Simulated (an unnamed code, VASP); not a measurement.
Two plane-wave programs on ZrS

INCAR

```
PREC = Accurate
ENCUT = 520
EDIFF = 1E-7
ISMEAR = -1
SIGMA = 0.05
LREAL = F
LASPH = T
NELM = 60
ALGO = Normal
ISIF = 2
LWAVE = F
LCHARG = F
GGA = PE
NBANDS = 16
```

KPOINTS

```
Automatic mesh
0
Gamma
  9 9 9
```

Contents of POSCAR:

```
ZrS
1.0
    0.0000000000      2.5895226780      2.5895226780
    2.5895226780      0.0000000000      2.5895226780
    2.5895226780      2.5895226780      0.0000000000
Zr S
1 1
Direct
    0.0000000000      0.0000000000      0.0000000000
    0.5000000000      0.5000000000      0.5000000000
```

File input.yaml:

```yaml
crystal:
  lattice:
    - [0.0, 2.589522678, 2.589522678]
    - [2.589522678, 0.0, 2.589522678]
    - [2.589522678, 2.589522678, 0.0]
  atoms:
    - { symbol: Zr, position: [0.0, 0.0, 0.0] }
    - { symbol: S, position: [0.5, 0.5, 0.5] }
hamiltonian:
  xc: pbe
  pseudopotentials: { kind: paw }
kpoints:
  mp_grid: { grid: [9, 9, 9] }
scf:
  occupations: { method: fermi_dirac, width: 0.05 }
output:
  forces: true
  stress: true
  eigenvalues: true
```

Change from the starting cell: volume scaled by 0.96.

Alike in both runs: task single point; functional PBE; k mesh 9 × 9 × 9; occupations fermi-dirac, width 0.05 eV; no spin polarisation.

|  | VASP | unnamed code |
| --- | --- | --- |
| version | VASP 6.6.1 | unnamed code |
| potentials or method | VASP PAW PBE potentials, release 64 (Zr_sv, S) | unnamed-code PAW |
| plane-wave cutoff (eV) | 520 | 420 |
| valence electrons in the cell | 18 | 18 |

|  | VASP | unnamed code | unnamed code less VASP |
| --- | --- | --- | --- |
| gap on the k mesh at the Fermi level (eV) | none | none | - |
| pressure (GPa) | 4.0 | 4.0 | -0.03 |

A gap of «none» marks a metal or a gap that the smearing closes.

Time and hardware:

|  | VASP | unnamed code |
| --- | --- | --- |
| wall time | not given | 1.8 s |
| run on | 1 core | 1 thread |
| processor | Intel Xeon Platinum 8488C (Sapphire Rapids) | Intel Xeon at 2.3 GHz |
| launch command | `mpirun -np 1 vasp_std > vasp.out` | `dft run input.yaml --threads 1 --pin off --max-ram 3584MiB --backend cpu --events-out ev --progress --plain --runs-dir out` |

Each time is that of a single run on a host shared with other jobs, which can slow it. A time includes anything else that the run computed. The unnamed code was a development build. These times show the scale of the cost.
